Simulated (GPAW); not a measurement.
The system is Zn.

```xyz
2
Lattice="2.6700 0.0000 0.0000 -1.3350 2.3123 0.0000 0.0000 0.0000 4.9660" Properties=species:S:1:pos:R:3 pbc="T T T"
Zn    1.3350    0.7708    3.7245
Zn    0.0000    1.5415    1.2415
```

```yaml
Program: GPAW 26.7.0
Task: relaxation of cell and atoms
Functional: PBEsol
Potentials_or_basis: PAW data sets generated in the run's folder for this functional
Cutoff: 600 eV
Basis: pw
k_mesh: 10 × 10 × 5
Occupations: fermi-dirac, width 0.05 eV
Spin: no spin polarisation
```

At the start: pressure -6.0 GPa; volume 15.33 Å³/atom.

Question: Where does the relaxation end?

Answer: Over 6 steps the energy falls by 22.8 meV/atom and the volume is 14.18 Å³/atom (-7.5 %); space group P6_3/mmc (No. 194, to 0.05 Å).

Step by step:
| step | energy change (eV) | largest force (eV/Å) | pressure (GPa) | volume (Å³) |
| --- | --- | --- | --- | --- |
| 1 | 0.0000 | 0.0000 | -5.96 | 30.66 |
| 2 | -0.0132 | 0.0000 | -5.16 | 30.29 |
| 3 | -0.0441 | 0.0000 | 0.73 | 28.22 |
| 4 | -0.0450 | 0.0000 | -0.17 | 28.48 |
| 5 | -0.0451 | 0.0000 | -0.15 | 28.46 |
| 6 | -0.0456 | 0.0000 | 0.02 | 28.35 |

Final structure:
```
Zn
1.0
     2.60295    0.00000    0.00000
    -1.30147    2.25422    0.00000
     0.00000    0.00000    4.83162
Zn
2
Cartesian
  1.3015 0.7514 3.6237
  0.0000 1.5028 1.2079
```

Caveat: the real-space grid changes only in steps as the cell moves.

The PBEsol cell relaxation behind this (2 atoms in its input) took 93 s of wall time on one thread of Arm Neoverse V2. The host was shared with other jobs, which can slow a run.
